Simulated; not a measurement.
Y2C: convergence with ecutfock ratio

Input of the first run (ecutfock ratio 1); the others differ in this setting and in those tied to it:

Contents of input.yaml:

```yaml
crystal:
  lattice:
    - [1.812415, 1.0463982881, 5.988]
    - [-1.812415, 1.0463982881, 5.988]
    - [0.0, -2.0927965763, 5.988]
  atoms:
    - { symbol: "Y", position: [0.74207, 0.74207, 0.74207] }
    - { symbol: "Y", position: [0.25793, 0.25793, 0.25793] }
    - { symbol: C, position: [0.0, 0.0, 0.0] }
hamiltonian:
  xc: hse06
  pseudopotentials: { kind: paw }
kpoints:
  mp_grid: { grid: [5, 5, 5] }
scf:
  occupations: { method: methfessel_paxton, width: 0.1 }
  exx: { ecutfock_ratio: 1 }
output:
  forces: true
  stress: true
  eigenvalues: true
```

Potentials or basis: built-in PAW.

Command:

```console
$ dft run input.yaml --threads 2 --pin off --max-ram 5632MiB --backend cpu --events-out ev --progress --plain --runs-dir out
```

Hardware: 2 threads of Arm Neoverse V2, on a shared host.

```
ecutfock ratio  energy less the tightest run, at zero smearing (meV/atom)  SCF cycles  CPU time (s)  peak memory (GiB)
             1                                                       1.22          24            43                1.2
             2                                                       0.00          24            46                1.3
             3                                                       0.00          24            49                1.5
             4                                                       0.00          24            49                1.5
```

Against the tightest run, the energy stays within 1 meV/atom from 2 on. The tightest run that finished is the yardstick and may itself not be fully converged.

Caveat, for the tightest run too: odd divisions of the mesh miss points on the zone boundary, where band edges often lie, so the gap on the mesh can be too wide.
